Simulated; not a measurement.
# CaZn3 (Pm-3m): reference runs

Aim: a first look at CaZn3 with PBE, on the cell as given and on a disturbed one.

Program: an electronic-structure code. These are calculated values, not measurements. Logs are shortened: lines on timing, memory, paths and dates and some standing lists are left out, and cuts for length are marked.

### 1 The crystal as given

The structure is cubic, space group Pm-3m (No. 221). Conventional cell: a = 4.335 Å, b = 4.335 Å, c = 4.335 Å, α = 90.00°, β = 90.00°, γ = 90.00°. Zn (site symmetry 4/mmm) has 8 Zn at 3.07 Å and 4 Ca at 3.07 Å as nearest neighbours. Ca (site symmetry m-3m) is surrounded by 12 Zn at 3.07 Å.

The cell comes from a database or a generator and needn't be the stable form of this composition.

### 2 Single point, PBE

File input.yaml:

```yaml
crystal:
  lattice:
    - [4.334836, 0.0, 0.0]
    - [0.0, 4.334836, 0.0]
    - [0.0, 0.0, 4.334836]
  atoms:
    - { symbol: Zn, position: [0.0, 0.5, 0.5] }
    - { symbol: Zn, position: [0.5, 0.0, 0.5] }
    - { symbol: Zn, position: [0.5, 0.5, 0.0] }
    - { symbol: Ca, position: [0.0, 0.0, 0.0] }
hamiltonian:
  xc: pbe
  pseudopotentials: { kind: paw }
kpoints:
  mp_grid: { grid: [6, 6, 6] }
scf:
  occupations: { method: fermi_dirac, width: 0.05 }
output:
  forces: true
  stress: true
  eigenvalues: true
```

Potentials or basis: built-in PAW.

Launch:

```console
$ dft run input.yaml --threads 2 --pin off --max-ram 5120MiB --backend cpu --events-out ev --progress --plain --runs-dir out
```

What it wrote:

```text
Warning: RAYON_NUM_THREADS=2 ignored (pool sized by the plan → 2); use --threads N
Engine: dft, x86_64-unknown-linux-gnu
Pseudopotentials: kind: paw
Pseudopotential: Zn, paw, valence charge 12, recommended cutoff 420 eV (normal), Zn.paw
Pseudopotential: Ca, paw, valence charge 10, recommended cutoff 420 eV (normal), Ca.paw
Functional definition: PBE
  parameter kappa = 0.804
  parameter beta = 0.06672455060314922
  exchange = pbe_x(kappa = kappa, mu = beta*pi^2/3)
  correlation = pbe_c(beta = beta)
Crystal: 4 atoms, lattice volume = 81.455 Å³
Basis set: ecut = 420 eV, 1575 PW (Γ), exchange–correlation on 60×60×60 points (8 copies of the dense FFT grid, shifted against one another)
Bands: 28, of which v1, the nominal top of the filled ones, is band 23 counted from 1 (22 counted from 0)
Symmetry: 48 space group operations
Space group: Pm-3m (ITA 221), of the structure as read, at distance tolerance 4.3e-5 Å
k-points: 20 of 216
Non-local potential: Zn, projectors of the file, l = 0: 2, l = 1: 2, l = 2: 3, l = 3: 1
Non-local potential: Ca, projectors of the file, l = 0: 3, l = 1: 2, l = 2: 2
PAW form: soft (Blöchl's): semilocal exchange-correlation on the pseudo side does not see the compensation charge
PAW one-centre angular grid: Zn, 590 points (default); XC on 64 Gauss nodes
PAW one-centre angular grid: Ca, 110 points (default); XC on 64 Gauss nodes
Initial density: superposition of atomic densities (neutral atoms: chi_scale 0, normalization atom), corrected by the library's trained network
Initial wavefunctions: pseudopotential atomic-orbital guess
Functional: x = pbe(κ = 0.804, μ = 0.2195149727645171), c = pbe(β = 0.06672455060314922)
SCF iter   1: F=—  HF=-11774.388256 eV  |F-HF|=—  |Δ(HF+E_count)|=         —  Δρ=1.13e-3  dr2=8.14e-4  ethr=1.77e-3  ⟨swp⟩=7.2  Hψ=2587  notcnv=0
preconditioner: auto → Kerker (q_TF=auto, 2.480 Å⁻¹)  [metal: Δε(μ)=0.033 eV  Ē_g=10.796 eV  σ=0.050 eV  W_gap=0.16  n_scr=18 (ndim 8)  ℏωp=27.3 eV  f_vac=0.000  D(μ)=1.81/eV (n_scr^D=6)]
SCF iter   2: F=—  HF=-11774.389056 eV  |F-HF|=—  |Δ(HF+E_count)|=   8.00e-4  Δρ=8.65e-4  dr2=3.91e-4  ethr=1.77e-6  ⟨swp⟩=2.5  Hψ=1148  notcnv=0
SCF iter   3: F=—  HF=-11774.389256 eV  |F-HF|=—  |Δ(HF+E_count)|=   2.00e-4  Δρ=5.98e-4  dr2=1.96e-4  ethr=8.51e-7  ⟨swp⟩=2.0  Hψ=936  notcnv=0
SCF iter   4: F=—  HF=-11774.389162 eV  |F-HF|=—  |Δ(HF+E_count)|=   9.34e-5  Δρ=1.38e-4  dr2=1.51e-5  ethr=4.25e-7  ⟨swp⟩=2.0  Hψ=892  notcnv=0
SCF iter   5: F=—  HF=-11774.389155 eV  |F-HF|=—  |Δ(HF+E_count)|=   7.45e-6  Δρ=6.51e-5  dr2=3.54e-6  ethr=3.28e-8  ⟨swp⟩=1.0  Hψ=558  notcnv=0
SCF iter   6: F=—  HF=-11774.389154 eV  |F-HF|=—  |Δ(HF+E_count)|=   4.63e-7  Δρ=1.26e-5  dr2=2.29e-7  ethr=7.69e-9  ⟨swp⟩=2.1  Hψ=930  notcnv=0
SCF iter   7: F=-11774.389154 eV  HF=-11774.389154 eV  |F-HF|=1.24e-8  |Δ(HF+E_count)|=   2.29e-8  Δρ=6.23e-6  dr2=4.15e-8  ethr=2.17e-10  ⟨swp⟩=4.3  Hψ=1967  notcnv=0
SCF 1 converged in 7 iterations: F = -11774.389154 eV  dr2 = 4.15e-8
SCF converged after 7 iterations
Free energy (F): -11774.389154 eV
Harris-Foulkes:  -11774.389154 eV  (|F-HF|=1.24e-8)
Internal energy: -11774.374598 eV  (E = F + TS)
E sigma→0 (E₀):  -11774.381876 eV
Entropy (-TS):   -0.014557 eV (-3.639 meV/atom)
Fermi energy:    8.380627 eV
--- Per-component energies (eV) ---
  E_band       = -59.397086
  E_kinetic    = 670.088048
  E_local      = -5779.470390  (includes V_loc(G=0)·N_el)
  E_nonlocal   = 1895.871442
  E_hartree    = 2360.575484
  E_xc         = -548.750350
  E_vxc        = -326.520218  (∫ρ·V_xc dr)
  E_paw        = -6333.066761  (= ΣΔE_a)
  E_vpaw       = -1240.511879  (= ΣTr[D̂ρ^β])
  E_aug_tail   = -0.001032  (compensation charges beyond the density's cutoff)
  E_ewald      = -4039.621038
  E_smearing   = -0.014557  (= −TS)
  E_closure    = 0.000000  (closes the sum)
  Σ components = -11774.389154   (vs F -11774.389154, Δ=0.00e0)
--- Forces (eV/Å), atoms counted from 1 ---
  atom   1  Zn     0.00000000     0.00000000     0.00000000
  atom   2  Zn    -0.00000000    -0.00000000     0.00000000
  atom   3  Zn     0.00000000     0.00000000     0.00000000
  atom   4  Ca    -0.00000000     0.00000000     0.00000000
  max |Σ_I F_I| component: 3.23e-29 eV/Å
--- Stress (GPa, compression-positive) ---
       -0.031364      -0.000000       0.000000
        0.000000      -0.031364       0.000000
       -0.000000       0.000000      -0.031364
  P = ⅓ Tr σ = -0.0314 GPa (-0.314 kbar)
--- Band table (eV; the first three rows and the last of 20) ---
  k-point 0: bands = ["-32.3042", "-13.3630", "-13.3630", "-13.3630", "0.5845", "1.0865", "1.0982", "1.0982", "1.0982", "1.1267", "1.1267", "1.4407", "1.4407", "1.4407", "1.6225", "1.6225", "1.6837", "1.7683", "1.7683", "1.7683", "7.7613", "7.7613", "8.6540", "8.6540", "8.6540", "12.2653", "12.2653", "12.2653"]
  k-point 1: bands = ["-32.3039", "-13.3733", "-13.3625", "-13.3625", "0.8045", "1.1132", "1.1284", "1.1311", "1.1311", "1.1547", "1.1682", "1.4269", "1.4451", "1.4451", "1.6016", "1.6232", "1.6621", "1.7160", "1.7160", "1.7683", "6.2455", "7.9309", "8.7370", "8.7370", "9.8098", "12.0055", "12.0055", "12.2839"]
  k-point 2: bands = ["-32.3031", "-13.3940", "-13.3615", "-13.3615", "1.1376", "1.1483", "1.1719", "1.2228", "1.2228", "1.2682", "1.3944", "1.4340", "1.4491", "1.4491", "1.5916", "1.5916", "1.5947", "1.6321", "1.7081", "1.7684", "4.4233", "8.4533", "8.8847", "8.8847", "10.7689", "11.0638", "11.7692", "11.7692"]
  k-point 19: bands = ["-32.3001", "-13.3911", "-13.3911", "-13.3911", "1.0976", "1.1077", "1.1077", "1.1077", "1.3143", "1.3143", "1.3143", "1.4940", "1.4940", "1.5021", "1.5021", "1.5021", "1.7131", "1.7131", "1.7131", "5.7363", "5.7363", "5.7363", "6.5196", "7.4577", "7.4577", "7.4577", "12.3983", "13.0065"]
```

Wall time 2.8 s (2 threads of Intel Xeon at 2.50GHz (Skylake/Cascade Lake), shared host); peak memory 0.38 GiB.

What came out:

* Free energy: -11774.3892 eV
* Pressure: 0.0 GPa
* Band gap on the k mesh: none (metal or under the smearing width)

### 3 Single point, PBE (atoms moved at random, drawn with an rms of 0.05 Å)

File input.yaml:

```yaml
crystal:
  lattice:
    - [4.334836, 0.0, 0.0]
    - [0.0, 4.334836, 0.0]
    - [0.0, 0.0, 4.334836]
  atoms:
    - { symbol: Zn, position: [-0.017182, 0.498781, 0.496872] }
    - { symbol: Zn, position: [0.51494, 0.00135, 0.498875] }
    - { symbol: Zn, position: [0.486464, 0.50167, -0.012081] }
    - { symbol: Ca, position: [-0.000458, -0.001961, 0.00078] }
hamiltonian:
  xc: pbe
  pseudopotentials: { kind: paw }
kpoints:
  mp_grid: { grid: [6, 6, 6] }
scf:
  occupations: { method: fermi_dirac, width: 0.05 }
output:
  forces: true
  stress: true
  eigenvalues: true
```

Potentials or basis: built-in PAW.

Launch:

```console
$ dft run input.yaml --threads 2 --pin off --max-ram 5120MiB --backend cpu --events-out ev --progress --plain --runs-dir out
```

Run time: 16 s. Hardware: 2 threads of Intel Xeon at 2.50GHz (Skylake/Cascade Lake), shared host; peak memory 0.48 GiB.

It converged, with:

```
Free energy            : -11774.3781 eV
Pressure               : 0.1 GPa
Largest force          : 0.172 eV/Å
Band gap on the k mesh : none (metal or under the smearing width)
```

Forces in eV/Å, atoms in the order of the input:
```
Zn   0.027 -0.008  0.036
Zn  -0.171 -0.002  0.016
Zn   0.120 -0.039  0.014
Ca   0.024  0.049 -0.066
```

Levels at points of the mesh, in eV from the Fermi level:
```tsv
k point	band 21	band 22	band 23	band 24	band 25	band 26
(0.00, 0.00, 0.00)	-0.65	-0.62	0.27	0.27	0.32	3.87
(0.00, 0.00, -0.50)	-5.24	0.56	0.57	0.81	1.25	3.38
(0.00, -0.50, 0.00)	-5.25	0.55	0.57	0.79	1.25	3.36
(0.00, -0.50, -0.50)	-3.55	-3.53	-2.15	1.66	1.66	3.51
(-0.50, 0.00, 0.00)	-5.23	0.56	0.56	0.81	1.25	3.38
(-0.50, 0.00, -0.50)	-3.53	-3.51	-2.16	1.64	1.66	3.55
(-0.50, -0.50, 0.00)	-3.55	-3.53	-2.15	1.65	1.66	3.54
(-0.50, -0.50, -0.50)	-2.67	-2.64	-1.83	-0.92	-0.92	-0.89
```
